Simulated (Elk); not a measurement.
# Ag in Elk: single point with PBE

Aim: the single point of Ag with PBE.

All numbers are computed with Elk 11.2.3 (patched build); they aren't measurements. Logs are shortened: lines on timing, memory, paths and dates and some standing lists are left out, and cuts for length are marked.

**1. The cell of the first run**

The cell holds a slab with vacuum, 6 atoms: a = 2.889 Å, b = 2.889 Å, c = 25.215 Å, α = 90.00°, β = 90.00°, γ = 90.00°.

**2. Single point, PBE (the (1 0 0) slab of Ag, cut from the database cell, not relaxed)**

Input file elk.in:

```
tasks
  0
  33
  43
  53

xctype
  20

rgkmax
  8.0

gmaxvr
  14.0

lmaxapw
  9

lmaxo
  8

nrmtscf
  1.5

nempty
  8

epspot
  1e-06

epsengy
  1e-05

maxscl
  120

stype
  3

swidth
  0.001837466

tforce
  .true.

plot3d
  0 0 0
  1 0 0
  0 1 0
  0 0 1
  11 11 91

tshift
  .false.

sppath
  './'

avec
  5.46013635839 0.00000000000 0.00000000000
  0.00000000000 5.46013635839 0.00000000000
  0.00000000000 0.00000000000 47.65038909550

atoms
  1
  'Ag.in'
  6
  0.5000000000 0.5000000000 0.2974361008   0.000 0.000 0.000
  0.0000000000 0.0000000000 0.3784616605   0.000 0.000 0.000
  0.5000000000 0.5000000000 0.4594872202   0.000 0.000 0.000
  0.0000000000 0.0000000000 0.5405127798   0.000 0.000 0.000
  0.5000000000 0.5000000000 0.6215383395   0.000 0.000 0.000
  0.0000000000 0.0000000000 0.7025638992   0.000 0.000 0.000

ngridk
  6 6 1
```

Input file Ag.in:

```
 'Ag'                                       : spsymb
 'silver'                                   : spname
  -47.0000                                  : spzn
   196631.6998                              : spmass
  0.291730E-06    2.5600    45.2731    600    : rminsp, rmt, rmaxsp, nrmt
  15                                        : nstsp
   1   0   1   2.00000  T                   : nsp, lsp, ksp, occsp, spcore
   2   0   1   2.00000  T
   2   1   1   2.00000  T
   2   1   2   4.00000  T
   3   0   1   2.00000  T
   3   1   1   2.00000  T
   3   1   2   4.00000  T
   3   2   2   4.00000  T
   3   2   3   6.00000  T
   4   0   1   2.00000  F
   4   1   1   2.00000  F
   4   1   2   4.00000  F
   4   2   2   4.00000  F
   4   2   3   6.00000  F
   5   0   1   1.00000  F
   1                                        : apword
    0.1500   0  F                           : apwe0, apwdm, apwve
   0                                        : nlx
   6                                        : nlorb
   0   2                                    : lorbl, lorbord
    0.1500   0  F                           : lorbe0, lorbdm, lorbve
    0.1500   1  F
   1   2                                    : lorbl, lorbord
    0.1500   0  F                           : lorbe0, lorbdm, lorbve
    0.1500   1  F
   2   2                                    : lorbl, lorbord
    0.1500   0  F                           : lorbe0, lorbdm, lorbve
    0.1500   1  F
   0   2                                    : lorbl, lorbord
    0.1500   0  F                           : lorbe0, lorbdm, lorbve
   -3.4920   0  T
   1   2                                    : lorbl, lorbord
    0.1500   0  F                           : lorbe0, lorbdm, lorbve
   -2.0961   0  T
   2   2                                    : lorbl, lorbord
    0.1500   0  F                           : lorbe0, lorbdm, lorbve
   -0.2735   0  T
```

Potentials or basis: APW+lo.

Launch:

```
> OMP_NUM_THREADS=8 elk
```

INFO.OUT:

```text
┌─────────────────────────┐
│ Elk code version 11.2.3 │
└─────────────────────────┘

All units are atomic (Hartree, Bohr, etc.)

┌─────────────────────────────────────────────────┐
│ Ground-state run starting from atomic densities │
└─────────────────────────────────────────────────┘

Lattice vectors :
   5.460136358       0.000000000       0.000000000
   0.000000000       5.460136358       0.000000000
   0.000000000       0.000000000       47.65038910

Reciprocal lattice vectors :
   1.150737801       0.000000000       0.000000000
   0.000000000       1.150737801       0.000000000
   0.000000000       0.000000000      0.1318601050

Unit cell volume      :    1420.605293
Brillouin zone volume :   0.1746088196

Muffin-tin inner radius fraction :   0.1000000000E-01

Nuclei treated as point charges

Species : 1 (Ag)
 parameters loaded from : Ag.in
 name : silver
 nuclear charge    :   -47.00000000
 electronic charge :    47.00000000
 atomic mass :    196631.6998
 muffin-tin radius :    2.560000000
 number of radial points in muffin-tin :    897
 inner part over the whole radius :   0.9946786020E-02
 number on inner part of muffin-tin    :    645
 approximate nuclear radius :   0.8648227117E-04
 number of mesh points to nuclear radius :    334
 atomic positions (lattice), magnetic fields (Cartesian) :
  1 :   0.50000000  0.50000000  0.29743610    0.00000000  0.00000000  0.00000000
  2 :   0.00000000  0.00000000  0.37846166    0.00000000  0.00000000  0.00000000
  3 :   0.50000000  0.50000000  0.45948722    0.00000000  0.00000000  0.00000000
  4 :   0.00000000  0.00000000 -0.45948722    0.00000000  0.00000000  0.00000000
  5 :   0.50000000  0.50000000 -0.37846166    0.00000000  0.00000000  0.00000000
  6 :   0.00000000  0.00000000 -0.29743610    0.00000000  0.00000000  0.00000000

Total number of atoms per unit cell :    6
Total muffin-tin volume :    421.6574283
 ratio of muffin-tin to unit cell volume :   0.2968153295

Spin treatment :
 spin-unpolarised

Number of Bravais lattice symmetries :   16
Number of crystal symmetries         :   16
Crystal has no inversion symmetry
Complex Hermitian eigensolver will be used

k-point grid :      6     6     1
k-point offset :    0.000000000       0.000000000       0.000000000
k-point set is reduced with full crystal symmetry group
Total number of k-points :       10

Muffin-tin radius times maximum |G+k| :    8.000000000
 using average radius
Maximum |G+k| for APW functions       :    3.125000000
Maximum (1/2)|G+k|²                   :    4.882812500
Maximum |G| for potential and density :    14.00000000
Constant for pseudocharge density :    9
 order of it for each species :   16
 order of it for pair densities of each species (exact exchange by exxq0 0: 18) :   13
Radial integration step length :    1

G-vector grid sizes :     25    25   216
Number of G-vectors :    65749

Maximum angular momentum used for
 APW functions            :    9
 outer part of muffin-tin :    8
 inner part of muffin-tin :    2

Total nuclear charge    :   -282.0000000
Total core charge       :    168.0000000
Total valence charge    :    114.0000000
Total excess charge     :    0.000000000
Total electronic charge :    282.0000000

Effective Wigner radius, rₛ :    1.063437336

Number of empty states         :     48
Total number of valence states :    106
Total number of core states    :    168

Third-order local-orbitals added for an l without core states : T
Total number of local-orbitals :    108

Exchange-correlation functional :     20     0     0
[... 21 lines left out ...]

Energies :
 Fermi                       :    -0.40678661386318E-01
 sum of occupied eigenvalues :     -19172.560847014
 electron kinetic            :      33358.351022536
 core electron kinetic       :      32203.054433927
 Coulomb                     :     -64368.568378162
 Coulomb potential           :     -51352.112997024
 nuclear-nuclear             :      14115.481245902
 electron-nuclear            :     -105675.59471513
 Madelung                    :     -38692.511879650
 xc potential                :     -1178.7988725263
 exchange                    :     -880.27872307415
 correlation                 :     -15.101011083945
 electron entropic           :    -0.77676989368358E-03
 total energy                :     -31905.597866554

Density of states at Fermi energy :    69.39519827
 (states/Hartree/unit cell)

Estimated indirect band gap :   0.3331964994E-02
 from k-point 4 to k-point 6
Estimated direct band gap   :   0.1549985886E-01
 at k-point 7

Charges :
 core                        :    168.0000000
 valence                     :    114.0000000
 interstitial                :    7.452617822
 muffin-tins (core leakage)
  species : 1 (Ag)
   atom 1                    :    45.66250683     ( -0.1148491457E-05)
   atom 2                    :    45.77711496     ( -0.1148473878E-05)
   atom 3                    :    45.83406929     ( -0.1148474698E-05)
   atom 4                    :    45.83406929     ( -0.1148474698E-05)
   atom 5                    :    45.77711496     ( -0.1148473878E-05)
   atom 6                    :    45.66250683     ( -0.1148491457E-05)
 total in muffin-tins        :    274.5473822
 total calculated charge     :    282.0002800
 total charge                :    282.0000000
 error                       :   0.2799766080E-03

┌─────────────────┐
│ Loop number : 2 │
└─────────────────┘

Energies :
 Fermi                       :    -0.39465725551863E-01
 sum of occupied eigenvalues :     -19172.449066947
 electron kinetic            :      33359.373915728
 core electron kinetic       :      32203.252848901
 Coulomb                     :     -64369.151403536
 Coulomb potential           :     -51356.358344512
 nuclear-nuclear             :      14115.481245902
 electron-nuclear            :     -105672.51786355
 Madelung                    :     -38690.972231280
 xc potential                :     -1175.4646381638
 exchange                    :     -880.31703260769
 correlation                 :     -15.100873746298
 electron entropic           :    -0.81378183808660E-03
 total energy                :     -31905.196207944

Density of states at Fermi energy :    72.28385806
 (states/Hartree/unit cell)

Estimated indirect band gap :   0.3875100806E-02
 from k-point 4 to k-point 6
Estimated direct band gap   :   0.1497795874E-01
 at k-point 7

Charges :
 core                        :    168.0000000
 valence                     :    114.0000000
 interstitial                :    7.441127646
 muffin-tins (core leakage)
  species : 1 (Ag)
   atom 1                    :    45.67376415     ( -0.1148493652E-05)
   atom 2                    :    45.77908289     ( -0.1148477210E-05)
   atom 3                    :    45.82658913     ( -0.1148476411E-05)
   atom 4                    :    45.82658913     ( -0.1148476411E-05)
   atom 5                    :    45.77908289     ( -0.1148477210E-05)
   atom 6                    :    45.67376415     ( -0.1148493652E-05)
 total in muffin-tins        :    274.5588724
 total calculated charge     :    282.0002798
 total charge                :    282.0000000
 error                       :   0.2797744133E-03

RMS change in Kohn-Sham potential (target) :   0.1088476929     (  0.1000000000E-05)
Absolute change in total energy (target)   :   0.4016586099     (  0.1000000000E-04)

[... 15 loops left out; their totals and residuals stand in TOTENERGY.OUT and RMSDVS.OUT ...]

┌──────────────────┐
│ Loop number : 18 │
└──────────────────┘

Energies :
 Fermi                       :     0.46878851592779E-01
 sum of occupied eigenvalues :     -19156.767974973
 electron kinetic            :      33379.682305066
 core electron kinetic       :      32201.600291015
 Coulomb                     :     -64386.564019328
 Coulomb potential           :     -51366.388695946
 nuclear-nuclear             :      14115.481245902
 electron-nuclear            :     -105697.36645796
 Madelung                    :     -38703.369671354
 xc potential                :     -1170.0615840929
 exchange                    :     -881.80195917788
 correlation                 :     -15.103029716656
 electron entropic           :    -0.12810077640004E-02
 total energy                :     -31903.787984163

Density of states at Fermi energy :    126.6751417
 (states/Hartree/unit cell)

Estimated indirect band gap :   0.3572386053E-02
 from k-point 7 to k-point 6
Estimated direct band gap   :   0.1636306026E-01
 at k-point 7

Charges :
 core                        :    168.0000000
 valence                     :    114.0000000
 interstitial                :    6.765159966
 muffin-tins (core leakage)
  species : 1 (Ag)
   atom 1                    :    45.81511248     ( -0.1148537990E-05)
   atom 2                    :    45.89634347     ( -0.1148539067E-05)
   atom 3                    :    45.90596406     ( -0.1148537756E-05)
   atom 4                    :    45.90596406     ( -0.1148537756E-05)
   atom 5                    :    45.89634347     ( -0.1148539067E-05)
   atom 6                    :    45.81511248     ( -0.1148537990E-05)
 total in muffin-tins        :    275.2348400
 total calculated charge     :    282.0002661
 total charge                :    282.0000000
 error                       :   0.2661040586E-03

RMS change in Kohn-Sham potential (target) :   0.8420861189E-06 (  0.1000000000E-05)
Absolute change in total energy (target)   :   0.8992483345E-05 (  0.1000000000E-04)

Convergence targets achieved

┌──────────────────┐
│ Loop number : 19 │
└──────────────────┘

Energies :
 Fermi                       :     0.46878831225021E-01
 sum of occupied eigenvalues :     -19156.767987471
 electron kinetic            :      33379.682306420
 core electron kinetic       :      32201.600278113
 Coulomb                     :     -64386.564017645
 Coulomb potential           :     -51366.388585966
 nuclear-nuclear             :      14115.481245902
 electron-nuclear            :     -105697.36656398
 Madelung                    :     -38703.369724663
 xc potential                :     -1170.0617079254
 exchange                    :     -881.80195894730
 correlation                 :     -15.103029657047
 electron entropic           :    -0.12810056805850E-02
 total energy                :     -31903.787980836

Density of states at Fermi energy :    126.6748455
 (states/Hartree/unit cell)

Estimated indirect band gap :   0.3572402652E-02
 from k-point 7 to k-point 6
Estimated direct band gap   :   0.1636308046E-01
 at k-point 7

Charges :
 core                        :    168.0000000
 valence                     :    114.0000000
 interstitial                :    6.765159151
 muffin-tins (core leakage)
  species : 1 (Ag)
   atom 1                    :    45.81511221     ( -0.1148538228E-05)
   atom 2                    :    45.89634375     ( -0.1148538704E-05)
   atom 3                    :    45.90596446     ( -0.1148538317E-05)
   atom 4                    :    45.90596446     ( -0.1148538317E-05)
   atom 5                    :    45.89634375     ( -0.1148538704E-05)
   atom 6                    :    45.81511221     ( -0.1148538228E-05)
 total in muffin-tins        :    275.2348408
 total calculated charge     :    282.0002661
 total charge                :    282.0000000
 error                       :   0.2661040539E-03

┌──────────────────────────────┐
│ Self-consistent loop stopped │
└──────────────────────────────┘

Wrote STATE.OUT

Warning : forces can be off the total's slope at a low rgkmax or by a GGA

Forces :
 species :    1 (Ag)
  atom :    1
   Hellmann-Feynman          :    -0.00000000   -0.00000000    0.65313312
   IBS                       :     0.00000000    0.00000000   -0.65601006
   total force               :     0.00000000    0.00000000   -0.00287694
   total magnitude           :     0.00287694
  atom :    2
   Hellmann-Feynman          :     0.00000000    0.00000000    0.12846016
   IBS                       :     0.00000000    0.00000000   -0.12950043
   total force               :     0.00000000    0.00000000   -0.00104027
   total magnitude           :     0.00104027
  atom :    3
   Hellmann-Feynman          :     0.00000000    0.00000000   -0.01645811
   IBS                       :    -0.00000000   -0.00000000    0.01603012
   total force               :     0.00000000    0.00000000   -0.00042799
   total magnitude           :     0.00042799
  atom :    4
   Hellmann-Feynman          :     0.00000000   -0.00000000    0.01645811
   IBS                       :    -0.00000000    0.00000000   -0.01603012
   total force               :     0.00000000    0.00000000    0.00042799
   total magnitude           :     0.00042799
  atom :    5
   Hellmann-Feynman          :     0.00000000   -0.00000000   -0.12846016
   IBS                       :     0.00000000    0.00000000    0.12950043
   total force               :     0.00000000    0.00000000    0.00104027
   total magnitude           :     0.00104027
  atom :    6
   Hellmann-Feynman          :     0.00000000    0.00000000   -0.65313312
   IBS                       :    -0.00000000   -0.00000000    0.65601006
   total force               :     0.00000000    0.00000000    0.00287694
   total magnitude           :     0.00287694
```

Wall time 59 s (8 threads of Arm Neoverse V2, shared host); peak memory 0.69 GiB.

Results:

```
Free energy                          : -868146.2975 eV
Largest force                        : 0.148 eV/Å
Band gap on the k mesh               : none (metal or under the smearing width)
Work function                        : 4.20 eV
Density of states at the Fermi level : 4.66 states/eV per cell
```

Forces on the atoms (eV/Å):
```
Ag   0.000  0.000 -0.148
Ag   0.000  0.000 -0.053
Ag   0.000  0.000 -0.022
Ag   0.000  0.000  0.022
Ag   0.000  0.000  0.053
Ag   0.000  0.000  0.148
```

Levels at points of the mesh, in eV from the Fermi level:
```tsv
k point	band 53	band 54	band 55	band 56	band 57	band 58	band 59	band 60	band 61	band 62
(0.00, 0.00, 0.00)	-3.17	-3.12	-3.11	-3.03	-2.88	-2.88	-1.43	0.31	1.31	3.98
(0.50, 0.00, 0.00)	-3.05	-3.05	-0.55	-0.55	-0.50	-0.50	0.03	0.03	2.75	2.75
(0.50, 0.50, 0.00)	-2.64	-2.64	1.99	1.99	3.15	3.15	4.73	4.73	6.47	6.47
```

Caveat: the k mesh is coarse (spacing up to 0.36 Å⁻¹), so the values aren't converged; levels beside a vacuum are less certain in this program; with lmaxo under 10 this program's forces and energies of distorted or low-symmetry cells aren't converged; forces at this basis size can be off by some per cent.
